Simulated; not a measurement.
Runs of the program on Mo. The structure is cubic, space group Fm-3m (No. 225). The conventional cell has a = 4.030 Å, b = 4.030 Å, c = 4.030 Å, α = 90.00°, β = 90.00°, γ = 90.00°. Around Mo (site symmetry m-3m) lie 12 Mo at 2.85 Å. This isn't the form of Mo at room conditions, which is bcc.

```csv
task,level,potentials or basis,spin,U,cell,k mesh,cutoff (eV),smearing,double counting,hubbard projectors,atoms under strain,other keys,gap on the mesh (eV),pressure (GPa)
single point,rPW86-PBE,PseudoDojo stringent (PBE files),"SOC, no magnetisation",-,as given,11 × 11 × 11,1088,tetrahedron,-,-,-,"basis.xc_grid = 1; kpoints.mp_grid.shift = [0.5, 0.5, 0.5]",none,(a)
single point,PBEsol+U,built-in PAW,"SOC, no magnetisation",Mo d U = 4 eV,cell strained at random at fixed volume,11 × 11 × 11,550,fermi-dirac 0.1 eV,fll,ortho-atomic (the default),-,scf.mixing.preconditioner = none; basis.ecutwfc = 40.4 Ry,none,-7.6
elastic constants,LDA+U,JTH PAW LDA,off,Mo d U = 1 eV,as given,10 × 10 × 10,1800,gaussian 0.1 eV,fll (the default),all-electron-atomic,relaxed,-,none,-18.9
density of states,exchange-only PBE+D3(BJ),built-in PAW,off,-,cell strained at random at fixed volume,11 × 11 × 11,420,tetrahedron,-,-,-,-,none,12.0
single point,revPBE+U,built-in PAW polarizable,off,Mo d U = 8 eV,cell strained at random at fixed volume,11 × 11 × 11,420,fermi-dirac 0.1 eV,fll (the default),ortho-atomic,-,-,none,38.5
```

Problem. Estimate the missing entries.

Solution. (a) 4.6.

Caveats: U without spin polarisation on a metal has little footing (some runs); the PAW data sets come from PBE, with cores solved anew for the run's functional, which leaves a small shift of forces and pressure (some runs); the U is typed as a test and isn't derived for this compound (some runs); with tetrahedron occupations forces and stress needn't match the slope of the energy (some runs); the potentials were made for another functional, which shifts forces and pressure (some runs); the run breaks the cell's symmetry a little (some runs); the cell is more than 3 GPa from zero pressure, which shifts response properties (some runs).

A k mesh can miss the band edges, and rows without SOC leave out spin-orbit coupling on Mo.

A gap of «none» marks a metal or a gap under the smearing width.

Timing: 5 timed runs behind this needed 15 s to 1.8 min of wall time each (median 43 s), on one thread of Arm Neoverse V2. Of these: rPW86-PBE single point with spin-orbit coupling, 19 s; LDA+U elastic-constant run, 43 s; revPBE+U single point, 94 s; PBEsol+U single point with spin-orbit coupling, 1.8 min. Launch command: `dft run input.yaml --threads 1 --pin off --max-ram 2560MiB --backend cpu --events-out ev --progress --plain --runs-dir out`. This isn't a like-for-like benchmark. The hosts were shared, so the times are rough. The program was a development build.
